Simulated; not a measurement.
# TaAl3: further runs on the relaxed cell

The task here is to estimate one member of a computed series from the others.

Program: an electronic-structure code. Level of theory: DFT PBE, scalar-relativistic, plane waves, PAW. These are calculated values, not measurements.

1 further run of the same task is left out (set aside as unsound or not needed).

## Starting point

It takes space group I4/mmm (No. 139, tetragonal). Conventional cell: a = 3.859 Å, b = 3.859 Å, c = 8.565 Å, α = 90.00°, β = 90.00°, γ = 90.00°. Ta (site symmetry 4/mmm) is surrounded by 12 Al at 2.73 to 2.88 Å. Al (site symmetry 4/mmm) is surrounded by 4 Ta at 2.73 Å and 8 Al at 2.88 Å. Al (site symmetry -4m2) is surrounded by 8 Al at 2.73 to 2.88 Å and 4 Ta at 2.88 Å.

Coordinates:

```
CELL_PARAMETERS angstrom
-1.92959 1.92959 4.28247
1.92959 -1.92959 4.28247
1.92959 1.92959 -4.28247
ATOMIC_POSITIONS crystal
Ta 0.50000 0.50000 0.00000
Al 0.00000 0.00000 0.00000
Al 0.75000 0.25000 0.50000
Al 0.25000 0.75000 0.50000
```

It is the result of an earlier relaxation at this level (volume 15.94 Å³/atom; gap on the mesh: none (metal)).

Set-up of the first run:

The input, input.yaml:

```yaml
crystal:
  lattice:
    - [-1.9295863053, 1.9295863053, 4.2824650189]
    - [1.9295863053, -1.9295863053, 4.2824650189]
    - [1.9295863053, 1.9295863053, -4.2824650189]
  atoms:
    - { symbol: Ta, position: [0.5, 0.5, 0.0] }
    - { symbol: Al, position: [0.0, 0.0, 0.0] }
    - { symbol: Al, position: [0.75, 0.25, 0.5] }
    - { symbol: Al, position: [0.25, 0.75, 0.5] }
basis:
  ecutwfc: 420
kpoints:
  mp_grid: { grid: [16, 16, 16] }
  band_path:
    path:
      - [[0.0, 0.0, 0.0], [0.0, 0.0, 0.5], [0.25, 0.25, 0.25], [0.0, 0.5, 0.0], [0.0, 0.0, 0.0], [0.5, 0.5, -0.5], [0.30075523, 0.69924477, -0.30075523]]
      - [[-0.30075523, 0.30075523, 0.30075523], [0.0, 0.0, 0.0]]
      - [[0.0, 0.0, 0.5], [-0.10151045, 0.10151045, 0.5]]
      - [[0.5, 0.5, -0.10151045], [0.5, 0.5, -0.5]]
    npoints: 14
hamiltonian:
  xc: pbe
scf:
  occupations: { method: gaussian, width: 0.1 }
  n_extra_bands: 10
output:
  forces: true
  stress: true
  eigenvalues: true
  populations: true
  dos: { projected: true, de: 0.02, nscf_kmesh: { grid: [24, 24, 24] } }
  bader: true
  write_density: true
  write_potential: true
  elf: true
  volumetric_format: npy
```

On the command line:

```console
$ dft run input.yaml --threads 1 --pin off --max-ram 2560MiB --backend cpu --events-out ev --progress --plain --runs-dir out
```

Steps of the session up to this table: Bands, states and charges; The cell as listed, for comparison; Volume × 0.97; Volume × 1.03; Point at V/V0 = 0.94; Volume × 1.06; Point at V/V0 = 0.91; Volume × 1.10; Point at V/V0 = 0.88.

One table of the session follows, with a row left open; its other results are not shown here.

It belongs to the step «Energy against volume». 

```
volume (Å³/atom)  energy above the lowest point (meV/atom)  pressure (GPa)
          14.032                                     116.7           21.78
          14.510                                      62.1           15.03
          14.988                                      26.1            9.23
          15.467                                       6.2            4.26
          15.945                                       0.0           -0.01
          16.423                                         ?               ?
          16.902                                      21.5           -6.82
          17.539                                      55.9          -10.31
```

Estimate the missing values for volume (Å³/atom) = 16.423.

Worked estimate for «energy above the lowest point (meV/atom)». A straight line through the neighbours (15.945, 0.0) and (16.902, 21.5) gives 0.0 + (21.5 − 0.0) × (16.423 − 15.945) / (16.902 − 15.945) = 10.7; a parabola fitted to 4 rows on both sides gives 5.8.

As computed: energy above the lowest point (meV/atom): 5.7; pressure (GPa): -3.68. In «energy above the lowest point (meV/atom)» the line misses by +5.0 and the parabola by +0.1.

Wall time of the runs with 4 atoms in the input, where recorded: PBE single point, 36 s; PBE fixed-volume relaxation (7 runs), 64 s to 2.6 min each. They ran on one thread (processor not recorded). This isn't a like-for-like benchmark. The program was a development build.
